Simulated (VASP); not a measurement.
ZrPbO3:

```
Pb Zr O
1.0
     4.20893    0.00000    0.00000
     0.00000    4.20893    0.00000
     0.00000    0.00000    4.20893
Pb Zr O
1 1 3
Direct
  0.50000 0.50000 0.50000
  0.00000 0.00000 0.00000
  0.00000 0.50000 0.00000
  0.00000 0.00000 0.50000
  0.50000 0.00000 0.00000
```

The cell is a database's computed one.

```yaml
Program: VASP 6.6.1
Task: relaxation of cell and atoms
Functional: LDA
Potentials_or_basis: VASP PAW LDA potentials, release 54 (Pb_d, Zr_sv, O)
Cutoff: 600 eV
k_mesh: 6 × 6 × 6
Occupations: gaussian, width 0.05 eV
Spin: no spin polarisation
Hubbard_terms: Zr d U = 3 eV
```

At the start: pressure -8.0 GPa; volume 14.91 Å³/atom.

Where does the relaxation end?

Over 4 steps the energy falls by 19.5 meV/atom and the volume is 14.16 Å³/atom (-5.0 %); space group Pm-3m (No. 221, to 0.05 Å).

The path:
```tsv
step	energy change (eV)	largest force (eV/Å)	pressure (GPa)	volume (Å³)
1	0.0000	0.0000	-8.04	74.56
2	0.0436	0.0000	11.74	66.77
3	-0.0977	0.0000	-0.12	70.88
4	-0.0977	0.0000	0.06	70.81
```

Final structure:
```yaml
crystal:
  lattice:
    - [4.13713, 0.00000, 0.00000]
    - [0.00000, 4.13713, 0.00000]
    - [0.00000, 0.00000, 4.13713]
  atoms:
    - { symbol: Pb, position: [0.50000, 0.50000, 0.50000] }
    - { symbol: Zr, position: [0.00000, 0.00000, 0.00000] }
    - { symbol: O, position: [0.00000, 0.50000, 0.00000] }
    - { symbol: O, position: [0.00000, 0.00000, 0.50000] }
    - { symbol: O, position: [0.50000, 0.00000, 0.00000] }
```

Time and hardware: the LDA+U cell relaxation behind this (5 atoms in its input) took 54 s of wall time on one MPI rank of Intel Xeon 6975P-C (Granite Rapids). The command was `mpirun -np 1 vasp_std > vasp.out`. The host was shared, so the time is rough.
